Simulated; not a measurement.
# SbBr3: a single-point run

The task is a single point on SbBr3 that gives the gradients at the nuclei.

Method: DFT, PBE, plane-wave PAW, default files, scalar-relativistic.

### Step 1. Starting point

The structure is orthorhombic, space group Pnma (No. 62). The conventional cell has a = 8.486 Å, b = 9.944 Å, c = 6.874 Å, α = 90.00°, β = 90.00°, γ = 90.00°. Sb (site symmetry m) is surrounded by 3 Br at 2.53 to 2.55 Å. Br (site symmetry 1) is surrounded by 1 Sb at 2.55 Å. Around Br (site symmetry m) lie 1 Sb at 2.53 Å.

Structure file:

```xyz
16
Lattice="8.4863 0.0000 0.0000 0.0000 9.9437 0.0000 0.0000 0.0000 6.8743" Properties=species:S:1:pos:R:3 pbc="T T T"
Sb    4.1904    2.4859    3.2933
Sb    0.0528    7.4578    6.7304
Sb    4.2959    7.4578    3.5810
Sb    8.4335    2.4859    0.1439
Br    2.7167    9.2878    4.3959
Br    0.6522    2.4859    4.5858
Br    1.5264    0.6559    0.9588
Br    1.5264    4.3159    0.9588
Br    3.5909    7.4578    1.1486
Br    7.8340    7.4578    2.2885
Br    5.7695    0.6559    2.4784
Br    6.9599    9.2878    5.9155
Br    5.7695    4.3159    2.4784
Br    6.9599    5.6278    5.9155
Br    2.7167    5.6278    4.3959
Br    4.8954    2.4859    5.7256
```

### Step 2. The calculation

Contents of input.yaml:

```yaml
crystal:
  lattice:
    - [8.48625387, 0.0, 0.0]
    - [0.0, 9.94369885, 0.0]
    - [0.0, 0.0, 6.87425072]
  atoms:
    - { symbol: Sb, position: [0.49378261, 0.25, 0.4790739] }
    - { symbol: Sb, position: [0.00621739, 0.75, 0.9790739] }
    - { symbol: Sb, position: [0.50621739, 0.75, 0.5209261] }
    - { symbol: Sb, position: [0.99378261, 0.25, 0.0209261] }
    - { symbol: Br, position: [0.32013263, 0.93403469, 0.63947152] }
    - { symbol: Br, position: [0.07685878, 0.25, 0.66709426] }
    - { symbol: Br, position: [0.17986737, 0.06596531, 0.13947152] }
    - { symbol: Br, position: [0.17986737, 0.43403469, 0.13947152] }
    - { symbol: Br, position: [0.42314122, 0.75, 0.16709426] }
    - { symbol: Br, position: [0.92314122, 0.75, 0.33290574] }
    - { symbol: Br, position: [0.67986737, 0.06596531, 0.36052848] }
    - { symbol: Br, position: [0.82013263, 0.93403469, 0.86052848] }
    - { symbol: Br, position: [0.67986737, 0.43403469, 0.36052848] }
    - { symbol: Br, position: [0.82013263, 0.56596531, 0.86052848] }
    - { symbol: Br, position: [0.32013263, 0.56596531, 0.63947152] }
    - { symbol: Br, position: [0.57685878, 0.25, 0.83290574] }
kpoints:
  mp_grid: { grid: [4, 3, 4] }
scf:
  occupations: { method: methfessel_paxton, width: 1.0 }
  max_iter: 80
hamiltonian:
  xc: pbe
  pseudopotentials: { kind: paw }
output:
  forces: true
  stress: true
  populations: true
  efg:
    quadrupole_moments_barn: { Sb: -0.543, Br: 0.2579 }
    contact_densities: true
```

Launch:

```sh
dft run input.yaml --threads 1 --pin off --max-ram 2560MiB --backend cpu --events-out ev --progress --plain --runs-dir out
```

Q: Will this input give a usable result? If not, why, and what should change?

This run ends as converged, with warnings (gradients without spin orbit). Convergence says nothing about whether the input makes sense.

Look at the input: scf.occupations.method is methfessel_paxton; scf.occupations.width is 1.0. Occupations are smeared over electronvolts, wider than many features of the bands.

To check: set scf.occupations.method to fermi_dirac and scf.occupations.width to 0.02.

Of two timed runs behind this (inputs of 16 atoms), the shorter took 1.7 min of wall time and the longer 2 min, on one thread of Arm Neoverse V1. The hosts were shared, and the program was a development build.
